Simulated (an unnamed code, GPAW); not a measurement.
## A script for SrZn₂N₂ (GLLB-SC)

These are simulated results from GPAW 26.7.0, not measurements. The cell began as a database structure and was relaxed with r2SCAN in plane waves (unnamed code). It may be hypothetical. All runs are without spin polarisation.

Space group P-3m1 (No. 164), trigonal; conventional cell a = 3.527 Å, c = 6.224 Å, 13.41 Å³ an atom. Sr has 6 N at 2.67 Å; Zn has 4 N at 2.12–2.19 Å; N has 4 Zn at 2.12–2.19 Å and 3 Sr at 2.67 Å.

GLLB-SC is a model potential. Its fundamental gap is the Kohn-Sham gap plus a derivative discontinuity, which the script evaluates at the band edges among the listed k points. Its total energy isn't variational and serves nothing here.

run.py reads:

```python
import json
from ase import Atoms
from gpaw import GPAW, PW, FermiDirac

atoms = Atoms(['Sr', 'Zn', 'Zn', 'N', 'N'],
              cell=[[3.52737925, 0.0, 0.0], [-1.76368962, 3.05480004, 0.0], [0.0, 0.0, 6.22431859]],
              scaled_positions=[[0.0, 0.0, 0.5], [0.666666667, 0.333333333, 0.128604667], [0.333333333, 0.666666667, 0.871395333], [0.666666667, 0.333333333, 0.776842901], [0.333333333, 0.666666667, 0.223157099]],
              pbc=True)
calc = GPAW(mode=PW(400), xc='GLLBSC', kpts={'size': (6, 6, 4), 'gamma': True},
            occupations=FermiDirac(0.02), maxiter=100, legacy_gpaw=True, txt='gpaw.txt')
atoms.calc = calc
res = {'energy': atoms.get_potential_energy(force_consistent=True)}
res['electrons'] = calc.get_number_of_electrons()
res['k'] = calc.get_ibz_k_points().tolist()
res['levels'] = [calc.get_eigenvalues(kpt=i).tolist() for i in range(len(res['k']))]
points = [[0.0, 0.0, 0.0], [0.5, 0.0, 0.0], [0.333333, 0.333333, 0.0], [0.0, 0.0, 0.5], [0.5, 0.0, 0.5], [0.333333, 0.333333, 0.5]]
bands = calc.fixed_density(kpts=points, symmetry='off', nbands=round(res['electrons']) // 2 + 6, convergence={'bands': -2}, txt='bands.txt')
res['points'] = [bands.get_eigenvalues(kpt=i).tolist() for i in range(len(points))]
homo, lumo = bands.get_homo_lumo()
potential = calc.hamiltonian.xc.response.calculate_discontinuity_potential(homo, lumo)
res['discontinuity'] = bands.hamiltonian.xc.response.calculate_discontinuity(potential)
json.dump(res, open('results.json', 'w'))
print('free energy (eV):', round(res['energy'], 5))
```

Command: `python run.py`.

The log gpaw.txt, trimmed of paths, versions and times, then the last line on the terminal. An iter line gives the energy in eV and the logarithms of the changes of orbitals (plane waves alone) and density (c: converged):

```
___ ___ ___ _ _ _
 |   |   |_  | | | |

 | | | | | . | | | |

 |__ |  _|___|_____|  26.7.0
 |___|_|

Input parameters:
  kpts: {gamma: True,
         size: (6, 6, 4)}
  maxiter: 100
  mode: {ecut: 400.0,
         name: pw}
  occupations: {fixmagmom: False,
                name: fermi-dirac,
                width: 0.02}
  xc: GLLBSC

System changes: positions, numbers, cell, pbc, initial_charges, initial_magmoms

Initialize ...

species:
  Sr:
    name:    Strontium
    Z:       38.0
    valence: 10
    core:    28
    charge:  0.0  # [|e|]
    compensation charges:
      type: gauss
      rc: 0.40  # [Å]
      lmax: 2
    cutoffs:
      filter: 2.39  # [Å]
      core: 1.82  # [Å]
    projectors
    | kind |    occ | energy [eV] | rcut [Å] |

    |------|--------|-------------|----------|

    |   4s |  2.000 |     -40.757 |    1.291 |

    |   5s |  2.000 |      -5.012 |    1.291 |

    |   4p |  6.000 |     -22.709 |    1.291 |

    |    p |        |       4.502 |    1.291 |

    |    d |        |       0.000 |    1.254 |

    Using partial waves for Sr as LCAO basis

  Zn:
    name:    Zinc
    Z:       30.0
    valence: 12
    core:    18
    charge:  0.0  # [|e|]
    compensation charges:
      type: gauss
      rc: 0.37  # [Å]
      lmax: 2
    cutoffs:
      filter: 2.14  # [Å]
      core: 2.23  # [Å]
    projectors
    | kind |    occ | energy [eV] | rcut [Å] |

    |------|--------|-------------|----------|

    |   4s |  2.000 |      -8.797 |    1.286 |

    |   4p |  0.000 |      -3.452 |    1.270 |

    |   3d | 10.000 |     -13.837 |    1.180 |

    |    s |        |      18.415 |    1.286 |

    |    p |        |      23.759 |    1.270 |

    |    d |        |      13.374 |    1.180 |

    Using partial waves for Zn as LCAO basis

  N:
    name:    Nitrogen
    Z:       7.0
    valence: 5
    core:    2
    charge:  0.0  # [|e|]
    compensation charges:
      type: gauss
      rc: 0.18  # [Å]
      lmax: 2
    cutoffs:
      filter: 1.11  # [Å]
      core: 0.96  # [Å]
    projectors
    | kind |    occ | energy [eV] | rcut [Å] |

    |------|--------|-------------|----------|

    |   2s |  2.000 |     -22.351 |    0.603 |

    |   2p |  3.000 |     -10.227 |    0.529 |

    |    s |        |       4.860 |    0.603 |

    |    p |        |      16.985 |    0.529 |

    |    d |        |       0.000 |    0.577 |

    Using partial waves for N as LCAO basis

Reference energy: -187039.755495  # eV

Spin-paired calculation

Convergence criteria:
 Maximum [total energy] change in last 3 cyles: 0.0005 eV / valence electron
 Maximum integral of absolute [dens]ity change: 0.0001 electrons / valence electron
 Maximum integral of absolute [eigenst]ate change: 4e-08 eV^2 / valence electron
 Maximum number of scf [iter]ations: 100
 (Square brackets indicate name in SCF output, whereas a 'c' in
 the SCF output indicates the quantity has converged.)

Symmetries present (total): 4

  ( 1  0  0)  ( 0  1  0)  ( 0 -1  0)  (-1  0  0)
  ( 0  1  0)  ( 1  0  0)  (-1  0  0)  ( 0 -1  0)
  ( 0  0  1)  ( 0  0 -1)  ( 0  0  1)  ( 0  0 -1)

144 k-points: 6 x 6 x 4 Monkhorst-Pack grid + [1/12,1/12,1/8]
47 k-points in the irreducible part of the Brillouin zone
       k-points in crystal coordinates                weights
   0:     0.00000000    0.00000000    0.00000000          1/144
   1:     0.00000000    0.00000000    0.25000000          2/144
   2:     0.00000000    0.00000000    0.50000000          1/144
   3:     0.16666667   -0.16666667   -0.25000000          2/144
   4:     0.16666667   -0.16666667    0.00000000          2/144
   5:     0.16666667   -0.16666667    0.25000000          2/144
   6:     0.16666667   -0.16666667    0.50000000          2/144
   7:     0.16666667    0.00000000   -0.25000000          4/144
   8:     0.16666667    0.00000000    0.00000000          4/144
   9:     0.16666667    0.00000000    0.25000000          4/144
          ...
  46:     0.50000000    0.50000000    0.50000000          1/144

Wave functions: Plane wave expansion
  Cutoff energy: 400.000 eV
  Number of coefficients (min, max): 1209, 1232
  Pulay-stress correction: 0.000000 eV/Ang^3 (de/decut=0.000000)
  Using FFTW library
  ScaLapack parameters: grid=1x1, blocksize=None
  Wavefunction extrapolation:
    Improved wavefunction reuse through dual PAW basis

Occupation numbers: Fermi-Dirac:
  width: 0.0200  # eV

Eigensolver
   Davidson(niter=2)

Densities:
  Coarse grid: 18*18*30 grid
  Fine grid: 36*36*60 grid
  Total Charge: 0.000000

Density mixing:
  Method: separate
  Backend: msr1
  Linear mixing parameter: 0.05
  old densities: 10
  Width of damping distribution: 1.1
  Damping of long wavelength oscillations: 20

Hamiltonian:
  XC and Coulomb potentials evaluated on a 36*36*60 grid
  Using the GLLBSC Exchange-Correlation functional
  External potential:
    NoExternalPotential

XC parameters: GLLBSC functional being used consists of
  -----------------------------------------------------------------------
  | Weight | Module     | Description                                   |

  -----------------------------------------------------------------------
  |  1.000 | SCREENING  | GGA_X_PBE_SOL with 2 nearest neighbor stencil |

  |  1.000 | RESPONSE   | eps=0.0500 eV                                 |

  |  1.000 | XC         | GGA_C_PBE_SOL with 2 nearest neighbor stencil |

  -----------------------------------------------------------------------

Total number of cores used: 1

Number of atoms: 5
Number of atomic orbitals: 31
Number of bands in calculation: 31
Number of valence electrons: 44
Bands to converge: occupied

... initialized

Initializing position-dependent things.

Density initialized from atomic densities
Creating initial wave functions:
  31 bands from LCAO basis set
Positions:
   0 Sr     0.000000    0.000000    3.112159    ( 0.0000,  0.0000,  0.0000)
   1 Zn     1.763690    1.018267    0.800476    ( 0.0000,  0.0000,  0.0000)
   2 Zn     0.000000    2.036533    5.423842    ( 0.0000,  0.0000,  0.0000)
   3 N      1.763690    1.018267    4.835318    ( 0.0000,  0.0000,  0.0000)
   4 N      0.000000    2.036533    1.389001    ( 0.0000,  0.0000,  0.0000)

Unit cell:
           periodic     x           y           z      points  spacing
  1. axis:    yes    3.527379    0.000000    0.000000    18     0.1697
  2. axis:    yes   -1.763690    3.054800    0.000000    18     0.1697
  3. axis:    yes    0.000000    0.000000    6.224319    30     0.2075

  Lengths:   3.527379   3.527379   6.224319
  Angles:   90.000000  90.000000 120.000000

Effective grid spacing dv^(1/3) = 0.1904

iter:   1   -25.636674
iter:   2   -24.861227   -0.95  -1.02
iter:   3   -20.407954   -0.77  -1.02
iter:   4   -19.445333   -1.36  -1.20
iter:   5   -20.630354   -1.39  -1.35
iter:   6   -19.241608   -1.66  -1.52
iter:   7   -19.064468   -2.69  -2.18
iter:   8   -19.142104   -3.24  -2.12
iter:   9   -19.319742   -3.42  -2.23
iter:  10   -19.288175   -4.35  -3.07
iter:  11   -19.271857   -5.74  -3.49
iter:  12   -19.284650c  -6.08  -3.60
iter:  13   -19.284942c  -7.11  -4.12c
iter:  14   -19.285097c  -7.09  -4.45c
iter:  15   -19.285033c  -7.87c -4.75c

Converged after 15 iterations.

Energy contributions relative to reference atoms: (reference = -187039.755495)

Kinetic:        +70.098075
Potential:      -52.201106
External:        +0.000000
XC:             -36.930873
Entropy (-ST):   -0.000000
Local:           -0.251129
SIC:             +0.000000
--------------------------
Free energy:    -19.285033
Extrapolated:   -19.285033

GLLBSC response reference energy: 5.66819 eV (from HOMO)

Showing only first 2 kpts
 Kpt  Band  Eigenvalues  Occupancy
  0    20      5.66803    2.00000
  0    21      5.66810    2.00000
  0    22      6.51126    0.00000
  0    23      8.88401    0.00000

  1    20      5.49985    2.00000
  1    21      5.49992    2.00000
  1    22      7.37502    0.00000
  1    23      8.74212    0.00000

Fermi level: 6.14051

Gap: 0.843 eV
Transition (v -> c):
  (s=0, k=0, n=21, [0.00, 0.00, 0.00]) -> (s=0, k=0, n=22, [0.00, 0.00, 0.00])
No difference between direct/indirect transitions

free energy (eV): -19.28503
```

The gap in the log is over the mesh alone; results.json adds the listed points. GLLB-SC gives a gap of 1.22 eV (0.843 eV Kohn-Sham over the listed points plus 0.381 eV discontinuity). On the same cell, plane-wave PBE (unnamed code, 12×12×4 k points and the special points) gives a gap of 0.56 eV and r2SCAN a gap of 0.94 eV; on shared hosts these took about 10 and 23 core-seconds on the 5-atom cell. Semilocal gaps usually lie below measured ones.

Spin-orbit coupling is left out.
